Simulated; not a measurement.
# What is wrong with this input? (Sc$_{2}$Al)

Intended: Sc$_{2}$Al, PBE, plane waves and PAW. The input:

```yaml
crystal:
  lattice:
    - [4.8926114005, 0.0, 0.0]
    - [-2.4463057002, 4.2371257637, 0.0]
    - [0.0, 0.0, 6.16142057]
  atoms:
    - { symbol: Sc, position: [0.0, 0.0, 0.0] }
    - { symbol: Sc, position: [0.0, 0.0, 0.5] }
    - { symbol: Sc, position: [0.3333333333, 0.6666666667, 0.75] }
    - { symbol: Sc, position: [0.6666666667, 0.3333333333, 0.25] }
    - { symbol: Al, position: [0.3333333333, 0.6666666667, 0.25] }
    - { symbol: Al, position: [0.6666666667, 0.3333333333, 0.75] }
basis:
  ecutwfc: 90
kpoints:
  mp_grid: { grid: [12, 12, 6] }
hamiltonian:
  xc: pbe
scf:
  occupations: { method: gaussian, width: 0.1 }
  max_iter: 62
output:
  forces: true
  stress: true
  eigenvalues: true
```

Command:

```bash
dft run input.yaml --threads 1 --pin off --max-ram 2560MiB --backend cpu --events-out ev --progress --plain --runs-dir out
```

Output, shortened (HF is the Harris–Foulkes energy, dr2 the density residual in eV):

```text
Warning: basis.ecutwfc = 90 eV is below the records' recommended 420 eV, and the density's cutoff is lower with it unless basis.ecutrho_ratio is high enough to keep the records' density cutoff: compare with a run at a higher cutoff
Pseudopotential: Sc, paw, valence charge 11, recommended cutoff 420 eV (normal)
Pseudopotential: Al, paw, valence charge 3, recommended cutoff 420 eV (normal)
Crystal: 6 atoms, lattice volume = 127.730 Å³
Basis set: ecut = 90 eV, 237 PW (Γ), exchange–correlation on 32×32×40 points (8 copies of the dense FFT grid, shifted against one another)
Bands: 31, of which v1, the nominal top of the filled ones, is band 25 counted from 1 (24 counted from 0)
Symmetry: 24 space group operations
Space group: P63/mmc (ITA 194), of the structure as read, at distance tolerance 5.0e-5 Å
k-points: 76 of 864
Initial density: superposition of atomic densities, corrected by the library's trained network
SCF iter   1: HF=-9369.947986 eV  Δρ=3.72e-1  dr2=1.30e2
SCF iter   2: HF=-9309.977394 eV  Δρ=2.15e-1  dr2=4.59e1
SCF iter   3: HF=-9278.896374 eV  Δρ=1.92e-2  dr2=5.28e-1
SCF iter   4: HF=-9278.962305 eV  Δρ=4.23e-3  dr2=4.47e-2
   ...
SCF iter   7: HF=-9278.954256 eV  Δρ=1.10e-4  dr2=1.76e-5
SCF iter   8: HF=-9278.954254 eV  Δρ=2.33e-5  dr2=5.11e-7
SCF iter   9: F=-9278.954254 eV  HF=-9278.954254 eV  Δρ=5.69e-6  dr2=7.02e-8
SCF 1 converged in 9 iterations: F = -9278.954254 eV  dr2 = 7.02e-8
SCF converged after 9 iterations
Free energy (F): -9278.954254 eV
E sigma→0 (E₀):  -9278.930131 eV
Entropy (-TS):   -0.048246 eV (-8.041 meV/atom)
Fermi energy:    10.956560 eV
--- Forces (eV/Å), atoms counted from 1 ---
  atom   1  Sc     0.00000000     0.00000000    -0.00000000
  atom   2  Sc     0.00000000     0.00000000     0.00000000
  atom   3  Sc    -0.00000000     0.00000000     0.00000000
  atom   4  Sc     0.00000000    -0.00000000    -0.00000000
  atom   5  Al    -0.00000000    -0.00000000     0.00000000
  atom   6  Al     0.00000000     0.00000000    -0.00000000
--- Stress (GPa, compression-positive) ---
       -6.931054       0.000000       0.000000
        0.000000      -6.931054       0.000000
        0.000000       0.000000       4.505943
  P = ⅓ Tr σ = -3.1187 GPa (-31.187 kbar)
```

Problem. The run finished without an error. What is wrong all the same?

Solution. The fault is a cutoff far under the potentials' need. The plane waves can't represent the pseudo-wavefunctions. The cure is the recommended cutoff.

Fix (which also takes the iteration limit of the reference run):

```diff
 basis:
-  ecutwfc: 90
+  ecutwfc: 420
 scf:
-  max_iter: 62
```

The mended run converges, with a pressure of 0.17 GPa, no gap. The faulty run's energy lay 56.90 eV per atom higher.

The mended run took 19 s on 1 thread of Arm Neoverse V2, on a shared host, peak memory 0.49 GiB.